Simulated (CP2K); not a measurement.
Runs of CP2K 2026.2 on ZrO2. The structure is orthorhombic, space group Pca2_1 (No. 29). Conventional cell: a = 5.260 Å, b = 5.068 Å, c = 5.077 Å, α = 90.00°, β = 90.00°, γ = 90.00°. Zr (site symmetry 1) has 7 O at 2.05 to 2.26 Å as nearest neighbours. O (site symmetry 1) is surrounded by 4 Zr at 2.11 to 2.26 Å. O (site symmetry 1) is surrounded by 3 Zr at 2.05 to 2.15 Å. Measurements of this composition are mostly on another form, of space group No. 14.

| level | potentials or basis | smearing | NGRIDS | bands added on the path | CUTOFF of the grids | gap on the mesh (eV) | pressure (GPa) | largest force (eV/Å) |
| --- | --- | --- | --- | --- | --- | --- | --- | --- |
| TB-mBJ | POTENTIAL_UZH Zr GTH-PBE-q12, O GTH-PBE-q6; TZVP-MOLOPT-PBE-GTH basis | fermi-dirac 0.05 eV | 4 | 4 | 850 Ry | 4.13 | - | - |
| r2SCAN | POTENTIAL_UZH Zr GTH-SCAN-q12, O GTH-SCAN-q6; TZVP-MOLOPT-SCAN-GTH basis | fermi-dirac 0.0259 eV | 4 | 2 | 850 Ry | (a) | (b) | 0.24 |
| LDA | GTH_POTENTIALS Zr GTH-PADE-q12, O GTH-PADE-q6; TZVP-MOLOPT-PBE-GTH basis | fermi-dirac 0.05 eV | 5 | 2 | 600 Ry | 3.71 | -6.5 | 0.22 |
| PBEsol | POTENTIAL_UZH Zr GTH-PBE-q12, O GTH-PBE-q6; TZVP-MOLOPT-PBE-GTH basis | fermi-dirac 0.01 eV | 5 | 2 | 600 Ry | (c) | 2.2 | 0.24 |

Alike in all rows: task band structure; no spin polarisation; cell as given; k mesh 5 × 5 × 5.

Q: Fill in the values left out.

A: (a) 4.41; (b) 4.7; (c) 3.84.

Caveats: the basis of atomic orbitals isn't converged, which shifts pressures, moduli and gaps; the potentials were made for another functional, which shifts forces and pressure (some runs); this is a model potential without an energy functional, so only levels have meaning (some runs).

A k mesh can miss the band edges, and the runs leave out spin-orbit coupling on Zr.

Runs at the PBE level aren't shown here.

Wall times with 12 atoms in the input: LDA band structure, 30 s; PBEsol band structure, 31 s; r2SCAN band structure, 81 s; TB-mBJ band structure, 1.8 min. They ran on 8 MPI ranks of AMD EPYC 9R45 (Zen 5). Launch command: `OMP_NUM_THREADS=1 mpirun -n 8 cp2k.psmp -i zro2_bands.inp -o zro2_bands.out`. The times give a sense of scale, and aren't a controlled comparison. The hosts were shared, so the times are rough.
